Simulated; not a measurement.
# TaMoW (Fmm2): further runs

Runs on TaMoW. Level: LDA. Tasks: single point, equation of state.

Everything below comes from runs of the program. Logs are shortened: lines on timing, memory, paths and dates and some standing lists are left out, and cuts for length are marked.

## Step 1: Starting point

It takes space group Fmm2 (No. 42, orthorhombic). Conventional cell: a = 3.204 Å, b = 4.572 Å, c = 13.494 Å, α = 90.00°, β = 90.00°, γ = 90.00°. W (site symmetry mm2) has 2 Mo at 2.70 Å and 4 W at 2.79 Å and 2 Ta at 2.80 Å as nearest neighbours. Ta (site symmetry mm2) is surrounded by 2 Mo at 2.78 Å and 4 Ta at 2.79 Å and 2 W at 2.80 Å. Mo (site symmetry mm2) is surrounded by 2 W at 2.70 Å and 2 Ta at 2.78 Å and 4 Mo at 2.79 Å.

The cell comes from a database or a generator and needn't be the stable form of this composition.

## Step 2: Single point, LDA, 15.48 Å³/atom (volume scaled by 0.94)

Contents of input.yaml:

```yaml
crystal:
  lattice:
    - [0.0, 2.2393870263, 6.609122291]
    - [1.5692460567, 0.0, 6.609122291]
    - [1.5692460567, 2.2393870263, 0.0]
  atoms:
    - { symbol: W, position: [0.33609378, 0.33609378, 0.66390622] }
    - { symbol: Ta, position: [0.66630794, 0.66630794, 0.33369206] }
    - { symbol: Mo, position: [0.99759927, 0.99759927, 0.00240073] }
hamiltonian:
  xc: lda
  pseudopotentials: { kind: paw }
kpoints:
  mp_grid: { grid: [10, 10, 10] }
scf:
  occupations: { method: fermi_dirac, width: 0.05 }
output:
  forces: true
  stress: true
  eigenvalues: true
```

Potentials or basis: built-in PAW.

Started as:

```
$ dft run input.yaml --threads 2 --pin off --max-ram 5632MiB --backend cpu --events-out ev --progress --plain --runs-dir out
```

Standard output:

```text
Warning: RAYON_NUM_THREADS=2 ignored (pool sized by the plan → 2); use --threads N
basis.fft_grid_basis auto: the FFT boxes are laid along the combinations [[1, -1, 0], [0, 1, 0], [0, 0, 1]] of the cell's own vectors, 2.734, 6.793 and 2.734 Å long. The dense box has 20×48×20 points. Along the cell's own vectors, as sized, it would have 48×48×20, 2.40 times as many. basis.fft_grid_basis: typed keeps the cell's own vectors: state it where this run's energies or levels are differenced outside the engine with another run's, or held beside a run that keeps those vectors.
Engine: dft, aarch64-unknown-linux-gnu
Pseudopotentials: kind: paw
Pseudopotential: W, paw, valence charge 14, recommended cutoff 420 eV (normal), W.paw
Pseudopotential: Ta, paw, valence charge 13, recommended cutoff 420 eV (normal), Ta.paw
Pseudopotential: Mo, paw, valence charge 14, recommended cutoff 420 eV (normal), Mo.paw
Functional definition: SPW92
  exchange = slater_x
  correlation = pw_c
Crystal: 3 atoms, lattice volume = 46.451 Å³
Basis set: ecut = 420 eV, 933 PW (Γ), FFT grids on a1−a2, a2, a3
Bands: 25, of which v1, the nominal top of the filled ones, is band 21 counted from 1 (20 counted from 0)
Symmetry: 4 space group operations
Space group: Fmm2 (ITA 42), of the structure as read, at distance tolerance 3.6e-5 Å
k-points: 171 of 1000 (time reversal used)
Non-local potential: W, projectors of the file, l = 0: 3, l = 1: 2, l = 2: 2, l = 3: 1
Non-local potential: Ta, projectors of the file, l = 0: 3, l = 1: 2, l = 2: 2, l = 3: 1
Non-local potential: Mo, projectors of the file, l = 0: 3, l = 1: 2, l = 2: 2, l = 3: 1
PAW form: soft (Blöchl's): semilocal exchange-correlation on the pseudo side does not see the compensation charge
PAW frozen core: W, regenerated for the run's functional, and the local potential with it (the file was generated under x = pbe(κ = 0.804, μ = 0.2195149727645171), c = pbe(β = 0.06672455060314922))
PAW frozen core: Ta, regenerated for the run's functional, and the local potential with it (the file was generated under x = pbe(κ = 0.804, μ = 0.2195149727645171), c = pbe(β = 0.06672455060314922))
PAW frozen core: Mo, regenerated for the run's functional, and the local potential with it (the file was generated under x = pbe(κ = 0.804, μ = 0.2195149727645171), c = pbe(β = 0.06672455060314922))
PAW one-centre angular grid: W, 590 points (default); XC on 64 Gauss nodes
PAW one-centre angular grid: Ta, 590 points (default); XC on 64 Gauss nodes
PAW one-centre angular grid: Mo, 590 points (default); XC on 64 Gauss nodes
Initial density: superposition of atomic densities (neutral atoms: chi_scale 0, normalization atom), corrected by the library's trained network
Initial wavefunctions: pseudopotential atomic-orbital guess
Functional: x = slater, c = lda
SCF iter   1: F=—  HF=-24655.614411 eV  |F-HF|=—  |Δ(HF+E_count)|=         —  Δρ=1.15e-2  dr2=2.42e-1  ethr=1.77e-3  ⟨swp⟩=5.2  Hψ=18271  notcnv=0
preconditioner: auto → Kerker (q_TF=auto, 2.672 Å⁻¹)  [metal: Δε(μ)=0.008 eV  Ē_g=5.003 eV  σ=0.050 eV  W_gap=0.04  n_scr=12 (ndim 8)  ℏωp=22.5 eV  f_vac=0.000  D(μ)=1.26/eV (n_scr^D=4)]
SCF iter   2: F=—  HF=-24655.593520 eV  |F-HF|=—  |Δ(HF+E_count)|=   2.09e-2  Δρ=4.29e-3  dr2=1.14e-2  ethr=5.90e-4  ⟨swp⟩=1.4  Hψ=5764  notcnv=0  defer=8
SCF iter   3: F=—  HF=-24655.591851 eV  |F-HF|=—  |Δ(HF+E_count)|=   1.67e-3  Δρ=2.12e-3  dr2=2.34e-3  ethr=2.78e-5  ⟨swp⟩=1.1  Hψ=4271  notcnv=0  defer=15
SCF iter   4: F=—  HF=-24655.591328 eV  |F-HF|=—  |Δ(HF+E_count)|=   5.23e-4  Δρ=3.13e-4  dr2=4.81e-5  ethr=5.70e-6  ⟨swp⟩=2.0  Hψ=6274  notcnv=0  defer=15
SCF iter   5: F=—  HF=-24655.591318 eV  |F-HF|=—  |Δ(HF+E_count)|=   1.01e-5  Δρ=6.62e-5  dr2=3.87e-6  ethr=1.17e-7  ⟨swp⟩=2.0  Hψ=6061  notcnv=0  defer=15
SCF iter   6: F=-24655.591317 eV  HF=-24655.591317 eV  |F-HF|=1.81e-8  |Δ(HF+E_count)|=   4.39e-7  Δρ=8.20e-6  dr2=3.14e-8  ethr=2.44e-10  ⟨swp⟩=4.2  Hψ=18370  notcnv=0
SCF 1 converged in 6 iterations: F = -24655.591317 eV  dr2 = 3.14e-8
SCF converged after 6 iterations
Free energy (F): -24655.591317 eV
Harris-Foulkes:  -24655.591317 eV  (|F-HF|=1.81e-8)
Internal energy: -24655.581472 eV  (E = F + TS)
E sigma→0 (E₀):  -24655.586395 eV
Entropy (-TS):   -0.009846 eV (-3.282 meV/atom)
Fermi energy:    21.718479 eV
--- Per-component energies (eV) ---
  E_band       = -195.081550
  E_kinetic    = 1265.945971
  E_local      = -1861.201350  (includes V_loc(G=0)·N_el)
  E_nonlocal   = 176.680607
  E_hartree    = 648.043511
  E_xc         = -667.267142
  E_vxc        = -675.493782  (∫ρ·V_xc dr)
  E_paw        = -19549.131302  (= ΣΔE_a)
  E_vpaw       = -397.100388  (= ΣTr[D̂ρ^β])
  E_aug_tail   = 0.000118  (compensation charges beyond the density's cutoff)
  E_ewald      = -4669.666757
  E_core_change = 1.014872  (= ΣΔE_core)
  E_smearing   = -0.009846  (= −TS)
  E_closure    = 0.000000  (closes the sum)
  Σ components = -24655.591317   (vs F -24655.591317, Δ=0.00e0)
--- Forces (eV/Å), atoms counted from 1 ---
  atom   1  W      0.00000000     0.00000000    -0.13791498
  atom   2  Ta     0.00000000     0.00000000    -0.02576491
  atom   3  Mo     0.00000000     0.00000000     0.16372468
  max |Σ_I F_I| component: 4.48e-5 eV/Å
--- Stress (GPa, compression-positive) ---
        5.213055       0.000000       0.000000
        0.000000       5.378488       0.000000
        0.000000       0.000000       6.376554
  P = ⅓ Tr σ = 5.6560 GPa (56.560 kbar)
--- Band table (eV; the first three rows and the last of 171) ---
  k-point 0: bands = ["-51.8399", "-45.2524", "-38.8787", "-16.2474", "-15.7389", "-15.5041", "-13.1807", "-12.5880", "-12.3706", "-11.7715", "-11.2939", "-11.0377", "13.2579", "16.0601", "16.7621", "18.9073", "19.6500", "20.8773", "21.0584", "21.1045", "21.5104", "21.6059", "23.6462", "23.7908", "24.2505"]
  k-point 1: bands = ["-51.8330", "-45.2424", "-38.8661", "-16.2341", "-15.8014", "-15.5503", "-13.1541", "-12.6499", "-12.4174", "-11.7699", "-11.3732", "-11.0975", "13.6406", "16.4101", "17.0807", "18.9409", "19.6761", "20.4753", "20.8102", "21.0631", "21.1998", "21.7012", "23.4408", "23.7006", "24.1527"]
  k-point 2: bands = ["-51.8150", "-45.2161", "-38.8330", "-16.1988", "-16.0197", "-15.6083", "-13.0977", "-12.8685", "-12.4724", "-11.7678", "-11.6521", "-11.1618", "14.6608", "17.1066", "17.7061", "18.9363", "19.5551", "19.9423", "20.2293", "20.7131", "20.8805", "22.5881", "23.2209", "23.5685", "24.1081"]
  k-point 170: bands = ["-51.8399", "-45.2524", "-38.8787", "-16.2607", "-15.7392", "-15.5041", "-13.1088", "-12.5853", "-12.3706", "-11.8353", "-11.2967", "-11.0377", "14.0702", "15.1039", "16.3957", "18.6821", "20.2401", "20.6956", "21.0940", "21.2284", "21.6469", "23.0344", "23.1037", "23.7322", "23.7627"]
```

Run time: 14 s. Hardware: 2 threads of Arm Neoverse N1, shared host; peak memory 0.48 GiB.

Results:

```
Free energy            : -24655.5913 eV
Pressure               : 5.7 GPa
Largest force          : 0.164 eV/Å
Band gap on the k mesh : none (metal or under the smearing width)
```

Caveat: the PAW data sets come from PBE, with cores solved anew for the run's functional, which leaves a small shift of forces and pressure.

## Step 3: Single point, LDA, 15.81 Å³/atom (volume scaled by 0.96)

input.yaml, as its differences from that of step 2:

```diff
@@ -2,5 +2,5 @@
   lattice:
-    - [0.0, 2.2393870263, 6.609122291]
-    - [1.5692460567, 0.0, 6.609122291]
-    - [1.5692460567, 2.2393870263, 0.0]
+    - [0.0, 2.255157877, 6.6556669393]
+    - [1.5802974493, 0.0, 6.6556669393]
+    - [1.5802974493, 2.255157877, 0.0]
   atoms:
```

Potentials or basis: built-in PAW.

Started as:

```
$ dft run input.yaml --threads 2 --pin off --max-ram 5632MiB --backend cpu --events-out ev --progress --plain --runs-dir out
```

Run time: 14 s. Hardware: 2 threads of Arm Neoverse N1, shared host; peak memory 0.49 GiB.

Results (log left out):

| Property | Result |
| --- | --- |
| Free energy | -24655.6068 eV |
| Pressure | -0.5 GPa |
| Largest force | 0.106 eV/Å |
| Band gap on the k mesh | none (metal or under the smearing width) |

Caveat: the PAW data sets come from PBE, with cores solved anew for the run's functional, which leaves a small shift of forces and pressure.

## Step 4: Single point, LDA, 16.14 Å³/atom (volume scaled by 0.98)

input.yaml, as its differences from that of step 3:

```diff
@@ -2,5 +2,5 @@
   lattice:
-    - [0.0, 2.255157877, 6.6556669393]
-    - [1.5802974493, 0.0, 6.6556669393]
-    - [1.5802974493, 2.255157877, 0.0]
+    - [0.0, 2.2707111815, 6.7015695411]
+    - [1.5911963969, 0.0, 6.7015695411]
+    - [1.5911963969, 2.2707111815, 0.0]
   atoms:
@@ -20 +20,5 @@
   eigenvalues: true
+  write_density: true
+  write_potential: true
+  elf: true
+  volumetric_format: npy
```

Started as:

```
$ dft run input.yaml --threads 2 --pin off --max-ram 5632MiB --backend cpu --events-out ev --progress --plain --runs-dir out
```

Wall time 21 s (2 threads of Arm Neoverse N1, shared host); peak memory 0.5 GiB.

The run converged. Its results:

* Free energy: -24655.5861 eV
* Pressure: -6.1 GPa
* Largest force: 0.065 eV/Å
* Band gap on the k mesh: none (metal or under the smearing width)

Caveat: the PAW data sets come from PBE, with cores solved anew for the run's functional, which leaves a small shift of forces and pressure.

## Step 5: Single point, LDA, 16.47 Å³/atom

input.yaml, as its differences from that of step 4:

```diff
@@ -2,5 +2,5 @@
   lattice:
-    - [0.0, 2.2707111815, 6.7015695411]
-    - [1.5911963969, 0.0, 6.7015695411]
-    - [1.5911963969, 2.2707111815, 0.0]
+    - [0.0, 2.28605429, 6.74685179]
+    - [1.60194805, 0.0, 6.74685179]
+    - [1.60194805, 2.28605429, 0.0]
   atoms:
@@ -20,5 +20 @@
   eigenvalues: true
-  write_density: true
-  write_potential: true
-  elf: true
-  volumetric_format: npy
```

Started as:

```
$ dft run input.yaml --threads 2 --pin off --max-ram 5632MiB --backend cpu --events-out ev --progress --plain --runs-dir out
```

Run time: 14 s. Hardware: 2 threads of Arm Neoverse N1, shared host; peak memory 0.49 GiB.

The run converged. Its results:

```yaml
Free_energy: -24655.5328 eV
Pressure: -11.1 GPa
Largest_force: 0.032 eV/Å
Band_gap_on_the_k_mesh: none (metal or under the smearing width)
```

Caveat: the PAW data sets come from PBE, with cores solved anew for the run's functional, which leaves a small shift of forces and pressure.

## Step 6: Single point, LDA, 16.80 Å³/atom (volume scaled by 1.02)

input.yaml, as its differences from that of step 5:

```diff
@@ -2,5 +2,5 @@
   lattice:
-    - [0.0, 2.28605429, 6.74685179]
-    - [1.60194805, 0.0, 6.74685179]
-    - [1.60194805, 2.28605429, 0.0]
+    - [0.0, 2.3011941636, 6.7915342299]
+    - [1.6125572867, 0.0, 6.7915342299]
+    - [1.6125572867, 2.3011941636, 0.0]
   atoms:
@@ -20 +20,5 @@
   eigenvalues: true
+  write_density: true
+  write_potential: true
+  elf: true
+  volumetric_format: npy
```

Potentials or basis: built-in PAW.

Started as:

```
$ dft run input.yaml --threads 2 --pin off --max-ram 5632MiB --backend cpu --events-out ev --progress --plain --runs-dir out
```

Wall time 21 s (2 threads of Arm Neoverse N1, shared host); peak memory 0.5 GiB.

Results (log left out):

```
Free energy            : -24655.4502 eV
Pressure               : -15.6 GPa
Largest force          : 0.044 eV/Å
Band gap on the k mesh : none (metal or under the smearing width)
```

Caveat: the PAW data sets come from PBE, with cores solved anew for the run's functional, which leaves a small shift of forces and pressure.

## Step 7: Single point, LDA, 17.13 Å³/atom (volume scaled by 1.04)

input.yaml, as its differences from that of step 6:

```diff
@@ -2,5 +2,5 @@
   lattice:
-    - [0.0, 2.3011941636, 6.7915342299]
-    - [1.6125572867, 0.0, 6.7915342299]
-    - [1.6125572867, 2.3011941636, 0.0]
+    - [0.0, 2.3161374016, 6.8356363372]
+    - [1.6230287313, 0.0, 6.8356363372]
+    - [1.6230287313, 2.3161374016, 0.0]
   atoms:
@@ -20,5 +20 @@
   eigenvalues: true
-  write_density: true
-  write_potential: true
-  elf: true
-  volumetric_format: npy
```

Started as:

```
$ dft run input.yaml --threads 2 --pin off --max-ram 5632MiB --backend cpu --events-out ev --progress --plain --runs-dir out
```

It took 15 s on 2 threads of Arm Neoverse N1, shared host; peak memory 0.5 GiB.

It converged, with:

```
Free energy            : -24655.3414 eV
Pressure               : -19.6 GPa
Largest force          : 0.082 eV/Å
Band gap on the k mesh : none (metal or under the smearing width)
```

Caveat: the PAW data sets come from PBE, with cores solved anew for the run's functional, which leaves a small shift of forces and pressure.

## Step 8: Single point, LDA, 17.46 Å³/atom (volume scaled by 1.06)

input.yaml, as its differences from that of step 7:

```diff
@@ -2,5 +2,5 @@
   lattice:
-    - [0.0, 2.3161374016, 6.8356363372]
-    - [1.6230287313, 0.0, 6.8356363372]
-    - [1.6230287313, 2.3161374016, 0.0]
+    - [0.0, 2.3308902668, 6.8791765961]
+    - [1.6333667726, 0.0, 6.8791765961]
+    - [1.6333667726, 2.3308902668, 0.0]
   atoms:
```

Started as:

```
$ dft run input.yaml --threads 2 --pin off --max-ram 5632MiB --backend cpu --events-out ev --progress --plain --runs-dir out
```

Wall time 15 s (2 threads of Arm Neoverse N1, shared host); peak memory 0.5 GiB.

Results (log left out):

```yaml
Free_energy: -24655.2089 eV
Pressure: -23.2 GPa
Largest_force: 0.119 eV/Å
Band_gap_on_the_k_mesh: none (metal or under the smearing width)
```

Caveat: the PAW data sets come from PBE, with cores solved anew for the run's functional, which leaves a small shift of forces and pressure.

## Step 9: Equation of state, LDA

Potentials or basis: built-in PAW.

No new run: the results of the series are fitted here.

What came out:

```yaml
Equilibrium_volume: 15.78 Å³/atom
Bulk_modulus_at_fixed_shape_and_positions: 284 GPa
Pressure_derivative_of_the_bulk_modulus: 4.2
```

Energy against volume, from the lowest point:
```tsv
volume (Å³/atom)	energy (meV/atom)
15.484	5.16
15.813	0.00
16.143	6.91
16.472	24.68
16.801	52.20
17.131	88.48
17.460	132.62
```

Caveat: the cell was scaled at fixed shape and fractional positions, which overstates the stiffness of a crystal with free parameters, most of all of layers and chains.
